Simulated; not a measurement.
Level of theory: DFT PBE, scalar-relativistic, plane waves, PAW. Settings: cutoff 420 eV, Γ-centred meshes no coarser than 0.19 Å⁻¹ for metals and 0.3 Å⁻¹ for insulators (2π included), Gaussian smearing.

These are static lattice energies at zero pressure. The comparison covers the computed candidates alone. The k mesh leaves about 4 meV/atom of noise in metals. Weakly bound directions are ill-defined at this level, which has no dispersion term (ZrP2 I4_1/amd). No run is spin-polarised.

6 distinct structures were compared, and 2 of them are shown here.

Problem. Which of these relaxed structures of ZrP2 is the lowest in energy?
A.

```
Zr P
1.0
    -1.74788    1.74788   10.14804
     1.74788   -1.74788   10.14804
     1.74788    1.74788  -10.14804
Zr P
2 4
Cartesian
  0.0000 0.0000 0.0000
  0.0000 1.7479 5.0740
  0.0000 0.0000 9.0047
  1.7479 0.0000 3.9306
  1.7479 0.0000 6.2174
  0.0000 0.0000 11.2914
```

B.

```
Zr P
1.0
     6.49943    0.00000    0.00000
     0.00000    3.52279    0.00000
     0.00000    0.00000    8.80363
Zr P
4 8
Direct
  0.27913 0.25000 0.16296
  0.22087 0.75000 0.66296
  0.77913 0.25000 0.33704
  0.72087 0.75000 0.83704
  0.90334 0.25000 0.64392
  0.59666 0.75000 0.14392
  0.40335 0.25000 0.85608
  0.09666 0.75000 0.35607
  0.88955 0.25000 0.03965
  0.61045 0.75000 0.53965
  0.38955 0.25000 0.46035
  0.11045 0.75000 0.96035
```

Solution. B. The Pnma (No. 62) one; the other lies 390 meV/atom higher.

Time and hardware: 8 of the runs behind this (PBE cell relaxation; inputs of 2 to 12 atoms) took 30 s to 8.5 min of wall time each (median 2.1 min), on one thread of various Arm Neoverse and Intel Xeon processors (where recorded). Launch command of the longest: `dft run input.yaml --threads 1 --pin off --max-ram 2560MiB --backend cpu --events-out ev --progress --plain --runs-dir out`. Some hosts were shared, and the program was a development build.
